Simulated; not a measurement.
The system is LaP.

```xyz
2
Lattice="0.0000 3.0125 3.0125 3.0125 0.0000 3.0125 3.0125 3.0125 0.0000" Properties=species:S:1:pos:R:3 pbc="T T T"
La    0.0000    0.0000    0.0000
P     3.0125    3.0125    3.0125
```

| Item | Value |
| --- | --- |
| Program | unnamed code |
| Task | single point |
| Functional | PBEsol |
| Potentials or basis | all-electron LAPW, scalar-relativistic |
| Cutoff | 152 eV (chosen from the basis error) |
| Basis error allowed | 0.001 eV/atom |
| k mesh | 8 × 8 × 8 |
| Occupations | fermi-dirac, width 0.05 eV |
| Spin | no spin polarisation |

On this cell: pressure -1.7 GPa; largest force zero by symmetry; band gap on the k mesh none (metal or under the smearing width).

The same run follows on a disturbed copy (atoms moved at random, drawn with an rms of 0.05 Å):

```xyz
2
Lattice="0.0000 3.0125 3.0125 3.0125 0.0000 3.0125 3.0125 3.0125 0.0000" Properties=species:S:1:pos:R:3 pbc="T T T"
La   -0.0268    0.0263    0.0151
P     3.0253    2.9864    2.9731
```

What does the disturbed cell give?

The energy (extrapolated to zero smearing) moves by +3.7 meV/atom; pressure -1.6 GPa; largest force 0.196 eV/Å; band gap on the k mesh none (metal or under the smearing width).

Forces on the atoms (eV/Å):
```
La   0.090 -0.121 -0.126
P   -0.090  0.121  0.126
```

Stress tensor (GPa, compression positive):
```
-1.66  0.06  0.06
 0.06 -1.55 -0.07
 0.06 -0.07 -1.53
```

Of two timed runs behind this (PBEsol single point; inputs of 2 atoms), the shorter needed 2.3 s of wall time and the longer 25 s, on 2 threads of AMD EPYC 7R43 (Zen 3). Launch command: `dft run input.yaml --threads 2 --pin off --max-ram 6144MiB --backend cpu --events-out ev --progress --plain --runs-dir out`. The hosts were shared, so the times are rough. The program was a development build.
